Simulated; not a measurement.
# SnTe: the effect of functional

The system is SnTe.

```
CELL_PARAMETERS angstrom
3.95608 0.00000 0.00000
0.00000 3.95608 0.00000
0.00000 0.00000 3.95608
ATOMIC_POSITIONS crystal
Te 0.50000 0.50000 0.50000
Sn 0.00000 0.00000 0.00000
```

Measurements of this composition are mostly on another form, of space group No. 225.

The cell isn't the ideal one: volume scaled by 1.04.

Alike in all runs:

| Item | Value |
| --- | --- |
| Program | unnamed code |
| Task | single point |
| Potentials or basis | all-electron LAPW, scalar-relativistic |
| Basis error allowed | 0.001 eV/atom |
| k mesh | 7 × 7 × 7 |
| Occupations | fermi-dirac, width 0.05 eV |
| Spin | no spin polarisation |

```csv
functional,cutoff,pressure (GPa)
LDA,147 eV (chosen from the basis error),-5.6
PBEsol,147 eV (chosen from the basis error),-4.7
r2SCAN,146 eV (chosen from the basis error),?
```

What does the run with functional r2SCAN give?

Pressure -2.3 GPa.

Timing: 3 timed runs behind this (inputs of 2 atoms) took 3.4 to 4.9 s of wall time each, on one thread of Intel Xeon 6975P-C (Granite Rapids). The hosts were shared, and the program was a development build.
